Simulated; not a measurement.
Input and command of a calculation (plane waves; scalar-relativistic PAW potentials unless the input names others):

```yaml
crystal:
  lattice:
    - [-2.137595075, 2.137595075, 2.010545075]
    - [2.137595075, -2.137595075, 2.010545075]
    - [2.137595075, 2.137595075, -2.010545075]
  atoms:
    - { symbol: Na, position: [0.0, 0.0, 0.0] }
basis:
  ecutwfc: 420
kpoints:
  mp_grid: { grid: [12, 12, 12] }
hamiltonian:
  xc: pbe
scf:
  occupations: { method: gaussian, width: 0.1 }
  convergence: { dr2_threshold: 1.0e-16 }
  max_iter: 75
output:
  forces: true
  eigenvalues: true
  stress: true
```

```bash
dft run input.yaml --threads 1 --pin off --max-ram 1331MiB --backend cpu --events-out ev --progress --plain --runs-dir out
```

Abridged log:
```
Pseudopotentials: kind: paw
Pseudopotential: Na, paw, valence charge 9, recommended cutoff 420 eV (normal)
Functional definition: PBE
Crystal: 1 atom, lattice volume = 36.747 Å³
Basis set: ecut = 420 eV, 703 PW (Γ), exchange–correlation on 50×50×50 points (8 copies of the dense FFT grid, shifted against one another)
Bands: 9, of which v1, the nominal top of the filled ones, is band 5 counted from 1 (4 counted from 0)
Symmetry: 16 space group operations
Space group: I4/mmm (ITA 139), of the structure as read, at distance tolerance 3.3e-5 Å
k-points: 163 of 1728
Initial density: superposition of atomic densities (neutral atoms: chi_scale 0, normalization atom), corrected by the library's trained network
Initial wavefunctions: pseudopotential atomic-orbital guess
Functional: x = pbe(κ = 0.804, μ = 0.21951497), c = pbe(β = 0.06672455)
SCF iter   1: F=—  HF=-1486.416172 eV  |F-HF|=—  |Δ(HF+E_count)|=         —  Δρ=4.75e-4  dr2=4.57e-5  ethr=1.77e-3  ⟨swp⟩=4.9  Hψ=9371  notcnv=0
SCF iter   2: F=—  HF=-1486.416051 eV  |F-HF|=—  |Δ(HF+E_count)|=   1.21e-4  Δρ=1.64e-4  dr2=8.91e-6  ethr=5.07e-7  ⟨swp⟩=2.1  Hψ=3535  notcnv=0
SCF iter   3: F=—  HF=-1486.416071 eV  |F-HF|=—  |Δ(HF+E_count)|=   2.02e-5  Δρ=9.30e-5  dr2=3.90e-6  ethr=9.90e-8  ⟨swp⟩=2.3  Hψ=1976  notcnv=0
SCF iter   4: F=—  HF=-1486.416078 eV  |F-HF|=—  |Δ(HF+E_count)|=   7.07e-6  Δρ=3.58e-5  dr2=5.43e-7  ethr=4.33e-8  ⟨swp⟩=1.5  Hψ=1492  notcnv=0
SCF iter   5: F=—  HF=-1486.416077 eV  |F-HF|=—  |Δ(HF+E_count)|=   5.83e-7  Δρ=1.29e-5  dr2=2.89e-8  ethr=6.03e-9  ⟨swp⟩=2.5  Hψ=2091  notcnv=0
SCF iter   6: F=—  HF=-1486.416077 eV  |F-HF|=—  |Δ(HF+E_count)|=   9.49e-9  Δρ=2.81e-6  dr2=1.64e-9  ethr=3.21e-10  ⟨swp⟩=2.0  Hψ=2053  notcnv=0
SCF iter   7: F=—  HF=-1486.416077 eV  |F-HF|=—  |Δ(HF+E_count)|=  2.29e-10  Δρ=3.29e-7  dr2=7.24e-11  ethr=1.82e-11  ⟨swp⟩=2.0  Hψ=2138  notcnv=0
SCF iter   8: F=—  HF=-1486.416077 eV  |F-HF|=—  |Δ(HF+E_count)|=  1.93e-11  Δρ=4.91e-8  dr2=1.05e-12  ethr=8.05e-13 (applied; sched 1.00e-12)  ⟨swp⟩=1.5  Hψ=1508  notcnv=0
SCF iter   9: F=—  HF=-1486.416077 eV  |F-HF|=—  |Δ(HF+E_count)|=  1.36e-12  Δρ=1.62e-8  dr2=5.62e-14  ethr=1.17e-14 (applied; sched 1.00e-12)  ⟨swp⟩=2.0  Hψ=1676  notcnv=0  defer=63
SCF iter  10: F=—  HF=-1486.416077 eV  |F-HF|=—  |Δ(HF+E_count)|=  6.82e-13  Δρ=1.75e-9  dr2=7.78e-16  ethr=6.24e-16 (applied; sched 1.00e-12)  ⟨swp⟩=2.0  Hψ=2051  notcnv=0  defer=66
SCF iter  11: F=-1486.416077 eV  HF=-1486.416077 eV  |F-HF|=4.55e-13  |Δ(HF+E_count)|=  4.55e-13  Δρ=2.42e-10  dr2=1.62e-17  ethr=1.00e-12  ⟨swp⟩=3.8  Hψ=3847  notcnv=0
SCF 1 converged in 11 iterations: F = -1486.416077 eV  dr2 = 1.62e-17
SCF converged after 11 iterations
Free energy (F): -1486.416077 eV
Harris-Foulkes:  -1486.416077 eV  (|F-HF|=4.55e-13)
Internal energy: -1486.413460 eV  (E = F + TS)
E sigma→0 (E₀):  -1486.414769 eV
Entropy (-TS):   -0.002618 eV (-2.618 meV/atom)
Fermi energy:    1.748513 eV
--- Forces (eV/Å), atoms counted from 1 ---
  atom   1  Na     0.00000000     0.00000000     0.00000000
--- Stress (GPa, compression-positive) ---
        0.075824       0.000000       0.000000
        0.000000       0.075824       0.000000
        0.000000       0.000000      -0.003620
  P = ⅓ Tr σ = 0.0493 GPa (0.493 kbar)
```

One setting here is needlessly strict: a threshold far tighter than needed (scf.convergence.dr2_threshold: not typed → 1e-16). It leaves the result as it was and can only cost iterations: the run converged in 11 SCF iterations (reference: 6) with an energy at zero smearing within 0.01 meV/atom of the reference's, pressure 0.05 GPa, largest force 0.000 eV/Å, no gap on the mesh. A reference run from the same start on usual settings converged with pressure 0.05 GPa, largest force 0.000 eV/Å, no gap on the mesh.

Run times: of two timed runs behind this, the shorter needed 6.6 s of wall time and the longer 12 s, on one thread (processor not recorded). Of these: PBE single point, 6.6 s. The program was a development build.
